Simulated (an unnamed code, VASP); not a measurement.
**FeSi2 (Linzhiite) in VASP and in the unnamed code**

```
Fe Si
1.0
     2.64773    0.00000    0.00000
     0.00000    2.64773    0.00000
     0.00000    0.00000    5.05869
Fe Si
1 2
Direct
  0.00000 0.00000 0.00000
  0.50000 0.50000 0.73000
  0.50000 0.50000 0.27000
```

Change from the starting cell: volume scaled by 0.96.

Alike in both runs: task single point; functional r2SCAN; k mesh 10 × 10 × 5; occupations fermi-dirac, width 0.05 eV; collinear spin, ferromagnetic start.

```csv
,VASP,unnamed code
version,VASP 6.6.1,unnamed code
potentials or method,"VASP PAW PBE potentials, release 64 (Fe, Si)",unnamed-code PAW
plane-wave cutoff (eV),520,500
valence electrons in the cell,16,24
```

```csv
,VASP,unnamed code,unnamed code less VASP
gap on the k mesh at the Fermi level (eV),none,none,-
pressure (GPa),8.2,8.0,-0.23
largest component of the traceless stress (GPa),1.12,0.90,-0.218
rms of the force components (eV/Å),0.187,0.170,-0.0167
net moment per atom (μB),0.05,0.05,0.000
size of the moment on the site where the two differ most (μB),0.18,0.19,+0.007
```

Site moments also hang on the region over which each program counts them. Atom by atom the forces differ by 0.017 eV/Å (rms over components). A gap of «none» marks a metal or a gap that the smearing closes. The two sets of potentials don't hold the same shells in valence.

Caveats: the PAW data sets were made with another functional, which shifts forces and pressure a little (VASP); the magnetic or orbital state may not be the lowest (unnamed code); the PAW data sets come from PBE, with cores solved anew for the run's functional, which leaves a small shift of forces and pressure (unnamed code); the starting moments weren't kept (unnamed code).

Run times:

|  | VASP | unnamed code |
| --- | --- | --- |
| wall time | not given | 17 s |
| run on | 1 core | 2 threads |
| processor | AMD EPYC 9R45 (Zen 5) | AMD EPYC (Zen 3) |
| launch command | `mpirun -np 1 vasp_std > vasp.out` | `dft run input.yaml --threads 2 --pin off --max-ram 5632MiB --backend cpu --events-out ev --progress --plain --runs-dir out` |

Each run was timed once on a shared host, so it is rough. A run may also have computed things that aren't shown. The unnamed code was a development build. These times show the scale of the cost.
